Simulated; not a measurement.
**Nb2C — ⁹³Nb nuclear quadrupole resonance**

Cell: a computed structure from the Materials Project (it need not be an observed phase), atoms as given.

Space group Pnma (No. 62); a = 11.0356, b = 3.1063, c = 4.9923 Å.

| site | Wyckoff | site symmetry | x | y | z |
| --- | --- | --- | --- | --- | --- |
| Nb1 | 4c | .m. | 0.2970 | 0.7500 | 0.7335 |
| Nb3 | 4c | .m. | 0.5463 | 0.2500 | 0.7536 |
| C | 4c | .m. | 0.3755 | 0.2500 | 0.9896 |

One atom of each set is listed.

Method: Kohn–Sham DFT, PBE, plane waves and PAW, scalar-relativistic, 420 eV cutoff, Γ-centred 3×11×7 k-points, Fermi–Dirac smearing 0.05 eV.

⁹³Nb: I = 9/2, Q = -320.0 mb (year-2017 value). Static lattice, zero field.

Sites with a gradient: Nb1 (4 atoms; 3 C at 2.19–2.26 Å); Nb3 (4 atoms; 3 C at 2.19–2.22 Å).

Q: The simulated spectrum has lines at 1.46, 1.78, 2.79, 3.23, 3.76, 4.08, 4.28, 6.75, 8.36, 9.13 MHz. Sort them into the sets that belong together, and say which site each set most likely comes from.

A: For I = 9/2 and η = 0 the lines are |C_Q|/24 times 1, 2, 3 and 4; η shifts the lowest up most. At large η the states mix, and weaker lines appear at sums of the main ones; lines under 5 % of the strongest are left out. Nb1: 4.08, 4.28, 6.75, 8.36, 9.13 MHz (|C_Q| = 55.3 MHz, η = 0.36). Nb3: 1.46, 1.78, 2.79, 3.23, 3.76 MHz (|C_Q| = 22.7 MHz, η = 0.28).

The sites follow from the calculation. At Nb3 V_zz stands upright on the plane through its three neighbours (within 11°).

The largest force is 0.3 eV/Å, so the atoms aren't at the calculated equilibrium and relaxing them would move these values. With no gap above 0.1 eV, as in a metal, the gradients can converge slowly in k. Without spin–orbit coupling (the program notes it for Nb) the gradients can shift by some per cent, and by up to a factor of two, as the program warns.

Run time: a run of the calculation behind this (12 atoms in its input) took 49 s (wall time) on one thread of Intel Xeon Platinum 8488C (Sapphire Rapids). The command was `dft run input.yaml --threads 1 --pin off --max-ram 2560MiB --backend cpu --events-out ev --progress --plain --runs-dir out`. The host was shared with other jobs. The program was a development build.
